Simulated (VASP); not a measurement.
Crystal: YTe.

```
CELL_PARAMETERS angstrom
0.00000 3.08392 3.08392
3.08392 0.00000 3.08392
3.08392 3.08392 0.00000
ATOMIC_POSITIONS crystal
Y 0.50000 0.50000 0.50000
Te 0.00000 0.00000 0.00000
```

| Property | Result |
| --- | --- |
| Program | VASP 6.6.1 |
| Task | relaxation of cell and atoms |
| Functional | PBEsol |
| Potentials or basis | VASP PAW PBE potentials, release 64 (Y_sv, Te) |
| Cutoff | 600 eV |
| k mesh | 12 × 12 × 12 |
| Occupations | gaussian, width 0.1 eV |
| Spin | no spin polarisation |

At the start: pressure -2.7 GPa; volume 29.33 Å³/atom.

Q: How do energy, volume and symmetry change on relaxing?

A: Over 6 steps the energy falls by 10.6 meV/atom and the volume is 28.11 Å³/atom (-4.2 %); space group Fm-3m (No. 225, to 0.05 Å).

Step by step:
```
step  energy change (eV)  largest force (eV/Å)  pressure (GPa)  volume (Å³)
   1              0.0000                0.0000           -2.66        58.66
   2             -0.0111                0.0000            2.09        54.63
   3             -0.0212                0.0000           -0.03        56.22
   4             -0.0212                0.0000            0.06        56.17
   5             -0.0212                0.0000           -0.04        56.24
   6             -0.0212                0.0000           -0.02        56.21
```

Final structure:
```
CELL_PARAMETERS angstrom
0.00000 3.04045 3.04045
3.04045 0.00000 3.04045
3.04045 3.04045 0.00000
ATOMIC_POSITIONS crystal
Y 0.50000 0.50000 0.50000
Te 0.00000 0.00000 0.00000
```

Caveat: the PAW data sets were made with another functional, which shifts forces and pressure a little.

Cost: the PBEsol cell relaxation behind this (2 atoms in its input) took 3.5 min on one MPI rank of Intel Xeon Platinum 8488C (Sapphire Rapids). Launch command: `mpirun -np 1 vasp_std > vasp.out`. The host was shared with other jobs, which can slow a run.
